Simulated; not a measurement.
Cd2SeS:

```xyz
4
Lattice="4.2977 0.0000 0.0000 -2.1488 3.7219 0.0000 0.0000 0.0000 7.0079" Properties=species:S:1:pos:R:3 pbc="T T T"
Cd    0.0000    2.4813    0.0676
Cd    0.0000    0.0000    3.4354
Se    0.0000    2.4813    4.3851
S     0.0000    0.0000    0.8576
```

The cell comes from a database or a generator and needn't be the stable form of this composition.

Base run:

```yaml
Program: an electronic-structure code
Functional: PBE
Potentials_or_basis: all-electron LAPW, scalar-relativistic
Cutoff: 246 eV (chosen from the basis error)
Basis_error_allowed: 0.002 eV/atom
k_mesh: 7 × 7 × 4
Occupations: fermi-dirac, width 0.05 eV
Spin: no spin polarisation
```

Its results: band gap on the k mesh 0.68 eV, direct; pressure -0.3 GPa; largest force 0.040 eV/Å.

Question: After a change of settings the same cell gave: band gap on the k mesh 0.41 eV, direct; pressure -4.8 GPa; largest force 0.023 eV/Å. Which change was it?
A. functional from PBE to LDA
B. functional from PBE to PBEsol
C. functional from PBE to r2SCAN

Answer: A.

LDA binds more tightly than PBE, so the same cell stands under less pressure.

Wall time of the runs with 4 atoms in the input: LDA band structure, 28 s; PBEsol band structure, 30 s; PBE band structure, 33 s; r2SCAN band structure, 37 s. They ran on 2 threads of Intel Xeon Platinum 8488C (Sapphire Rapids). This isn't a like-for-like benchmark. The hosts were shared with other jobs. The program was a development build.
